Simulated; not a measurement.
## Two structures of CaS under several functionals

Plane-wave DFT with scalar-relativistic PAW potentials (420 eV, r2SCAN 500 eV). Each structure was relaxed within its symmetry at each level.
A. P6_3/mmc, 4 atoms in the computed cell, a = 4.754 Å, c = 5.576 Å; sites (symmetry × multiplicity) Ca -6m2 × 2, S -6m2 × 2
B. F-43m, 2 atoms in the computed cell, a = 6.231 Å; sites (symmetry × multiplicity) Ca -43m × 4, S -43m × 4
(cells at PBEsol)

**Question.** Does the choice of functional change which is lower?

**Answer.**
| level | E(B) − E(A) (meV/atom) | V(A) (Å³/atom) | V(B) (Å³/atom) |
| --- | --- | --- | --- |
| PBEsol | 175 | 27.28 | 30.24 |
| PBE | 148 | 28.29 | 31.30 |

No: at every level A is lower; the difference varies by 28 meV/atom between levels. Functionals that bind more strongly (LDA, PBEsol, a dispersion term) tend to favour the denser structure.

Cost: 4 timed runs behind this (inputs of 2 to 4 atoms) needed 3.1 to 48 s of wall time each, on one thread of Arm Neoverse V1 or Arm Neoverse V2. The hosts were shared, and the program was a development build.
